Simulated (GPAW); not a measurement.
Runs of GPAW 26.7.0 on GaN. The structure is hexagonal, space group P6_3mc (No. 186). Conventional cell: a = 3.180 Å, b = 3.180 Å, c = 5.166 Å, α = 90.00°, β = 90.00°, γ = 120.00°. Ga (site symmetry 3m) has 4 N at 1.94 to 1.95 Å as nearest neighbours. Around N (site symmetry 3m) lie 4 Ga at 1.94 to 1.95 Å. 

```csv
cell,target pressure,gap on the mesh (eV),pressure (GPa)
relaxed,-,(a),0.0
relaxed to 2 GPa,2 GPa,1.82,2.0
relaxed to 20 GPa,20 GPa,2.33,20.0
relaxed to 5 GPa,5 GPa,(b),5.0
relaxed to 30 GPa,30 GPa,2.55,29.9
```

Alike in all rows: task relaxation of cell and atoms; level PBEsol; potentials or basis PAW data sets generated in the run's folder for this functional, pw; no spin polarisation; k mesh 7 × 7 × 4; cutoff (eV) 800; smearing fermi-dirac 0.05 eV.

Task: Estimate the missing entries.

Result: (a) 1.75; (b) 1.92.

Caveats: the real-space grid changes only in steps as the cell moves.

A k mesh can miss the band edges, and the runs leave out spin-orbit coupling on Ga.

Runs at the PBE level aren't shown here.

Run times: 5 timed runs behind this (PBEsol cell relaxation; inputs of 4 atoms) needed 92 s to 1.9 min of wall time each (median 1.8 min), on one thread of Arm Neoverse V2. The hosts were shared with other jobs.
